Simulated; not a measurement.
Sr$_{2}$IN: zone-centre modes

Method: DFT PBEsol, scalar-relativistic, plane waves, PAW. Settings: plane waves to 420 eV, k-mesh 8×4×4 (Γ-centred), Gaussian smearing 0.05 eV. No spin polarisation.

The undisturbed cell (relaxed at this level; it needn't be the usual structure):

```xyz
8
Lattice="-1.9795 3.4287 0.0000 -5.9386 -3.4287 0.0000 1.9795 1.1429 7.6740" Properties=species:S:1:pos:R:3 pbc="T T T"
Sr   -3.9591    0.0000    5.1469
Sr    0.0000    0.0000    5.1469
Sr   -1.9795    1.1429    2.5272
Sr   -3.9591   -2.2858    2.5272
I    -3.9591    0.0000    0.0000
I     0.0000    0.0000    0.0000
N     0.0000    2.2858    3.8370
N    -1.9795   -1.1429    3.8370
```

Harmonic modes by finite displacements of 0.02 Å, without the LO–TO term. The cell doubles the primitive one, so its zone centre also holds the primitive cell's point q = (0, 1/2, 1/2).

**Question.** At this geometry, is the structure stable against these modes?

**Answer.** Yes: no mode is imaginary beyond 10 cm⁻¹, and only the three translations lie near zero.

**Question.** List the wavenumbers in cm⁻¹.

**Answer.** 0, 0, 0, 66, 66, 67, 71, 91, 94, 103, 103, 107, 113, 117, 117, 155, 184, 191, 224, 224, 226, 246, 351, 379.

Cost: 1 run of about 3.4 core-minutes, on Intel Xeon 6975P-C (Granite Rapids) (shared hosts).